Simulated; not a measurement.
The calculation used DFT PBE, scalar-relativistic, plane waves, PAW. Settings: cutoff 420 eV, Γ-centred meshes spaced at most about 0.3 Å⁻¹, and about 0.25 Å⁻¹ or finer for metals (2π included), Gaussian smearing. Spin is collinear in cells that carry moments; the others ran without spin or lost their moments.

Temperature and zero-point effects are left out.

Question: Which of these relaxed structures of Cr2CoO4 is the lowest in energy?
A.
(opposed, unequal moments (Cr +2.2, Co -0.7 μB))
```cif
data_structure
_symmetry_space_group_name_H-M 'Cmmm'
_symmetry_Int_Tables_number 65
_cell_length_a 5.3253
_cell_length_b 6.0921
_cell_length_c 5.4079
_cell_angle_alpha 90.000
_cell_angle_beta 90.000
_cell_angle_gamma 90.000
_cell_volume 175.44
loop_
_atom_site_label
_atom_site_type_symbol
_atom_site_symmetry_multiplicity
_atom_site_Wyckoff_symbol
_atom_site_fract_x
_atom_site_fract_y
_atom_site_fract_z
_atom_site_occupancy
Cr1 Cr 2 b 0.50000 0.00000 0.00000 1
Cr2 Cr 2 c 0.50000 0.00000 0.50000 1
Co1 Co 2 d 0.00000 0.00000 0.50000 1
O1 O 8 o 0.74859 0.00000 0.25930 1
```

B.
(opposed moments near 2.0 μB)
```cif
data_structure
_symmetry_space_group_name_H-M 'P-42m'
_symmetry_Int_Tables_number 111
_cell_length_a 4.5541
_cell_length_b 4.5541
_cell_length_c 4.1365
_cell_angle_alpha 90.000
_cell_angle_beta 90.000
_cell_angle_gamma 90.000
_cell_volume 85.79
loop_
_atom_site_label
_atom_site_type_symbol
_atom_site_symmetry_multiplicity
_atom_site_Wyckoff_symbol
_atom_site_fract_x
_atom_site_fract_y
_atom_site_fract_z
_atom_site_occupancy
Cr1 Cr 2 f 0.00000 0.50000 0.50000 1
Co1 Co 1 a 0.00000 0.00000 0.00000 1
O1 O 4 n 0.75848 0.75848 0.27616 1
```

C.
(no moments)
```cif
data_structure
_symmetry_space_group_name_H-M 'P-42m'
_symmetry_Int_Tables_number 111
_cell_length_a 4.3791
_cell_length_b 4.3791
_cell_length_c 4.1860
_cell_angle_alpha 90.000
_cell_angle_beta 90.000
_cell_angle_gamma 90.000
_cell_volume 80.27
loop_
_atom_site_label
_atom_site_type_symbol
_atom_site_symmetry_multiplicity
_atom_site_Wyckoff_symbol
_atom_site_fract_x
_atom_site_fract_y
_atom_site_fract_z
_atom_site_occupancy
Cr1 Cr 2 f 0.00000 0.50000 0.50000 1
Co1 Co 1 a 0.00000 0.00000 0.00000 1
O1 O 4 n 0.75568 0.75568 0.27649 1
```

D.
(opposed moments near 2.3 μB)
```cif
data_structure
_symmetry_space_group_name_H-M 'Fd-3m:1'
_symmetry_Int_Tables_number 227
_cell_length_a 8.3543
_cell_length_b 8.3543
_cell_length_c 8.3543
_cell_angle_alpha 90.000
_cell_angle_beta 90.000
_cell_angle_gamma 90.000
_cell_volume 583.09
loop_
_atom_site_label
_atom_site_type_symbol
_atom_site_symmetry_multiplicity
_atom_site_Wyckoff_symbol
_atom_site_fract_x
_atom_site_fract_y
_atom_site_fract_z
_atom_site_occupancy
Cr1 Cr 16 c 0.12500 0.12500 0.12500 1
Co1 Co 8 b 0.25000 0.75000 0.25000 1
O1 O 32 e 0.38647 0.88647 0.38647 1
```

Answer: D. The next of these, B, lies 251 meV/atom higher. Forms: D spinel type, Fd-3m; B P-42m; C P-42m; A Cmmm. Counting O atoms around Co and Cr (those within 1.25 times the shortest such distance or 1.15 times the sum of covalent radii): D has Cr 6, Co 4; B has Cr 4, Co 4; C has Cr 4, Co 4; A has Cr 4, Co 4. Origin: A, B and C, invented; D, reached from a cell as deposited in COD, among other starts.

In such compounds of Co and Cr a zero gap at this level may well be an artefact, since no Hubbard U is applied. In P-42m at 11.5 Å³/atom an odd number of electrons in the primitive cell allows no gap without spin; a larger cell or a magnetic state could open one. Another magnetic order may lie lower. Cells relaxed within their symmetry can be saddle points. Some candidate types were left out of the draw beforehand, so a known form may be missing.
